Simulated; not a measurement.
# Zr: the effect of functional

Zr:

```
CELL_PARAMETERS angstrom
3.23200 0.00000 0.00000
-1.61600 2.79899 0.00000
0.00000 0.00000 5.14700
ATOMIC_POSITIONS crystal
Zr 0.66667 0.33333 0.75000
Zr 0.33333 0.66667 0.25000
```

Alike in all runs:

```yaml
Program: an electronic-structure code
Task: band structure
Potentials_or_basis: all-electron LAPW, scalar-relativistic
Cutoff: 174 eV (chosen from the basis error)
Basis_error_allowed: 0.001 eV/atom
k_mesh: 9 × 9 × 5
Occupations: fermi-dirac, width 0.05 eV
Spin: no spin polarisation
```

One run gave: pressure -3.3 GPa. Which functional did it use?
A. r2SCAN
B. LDA
C. PBE
D. PBEsol

D.

| functional | pressure (GPa) |
| --- | --- |
| PBEsol | -3.3 |
| LDA | -6.1 |
| r2SCAN | 0.9 |
| PBE | 0.5 |

Timing: 4 timed runs behind this (inputs of 2 atoms) needed 12 to 13 s of wall time each, on one thread of Arm Neoverse V1 or Arm Neoverse V2. The hosts were shared, so the times are rough. The program was a development build.
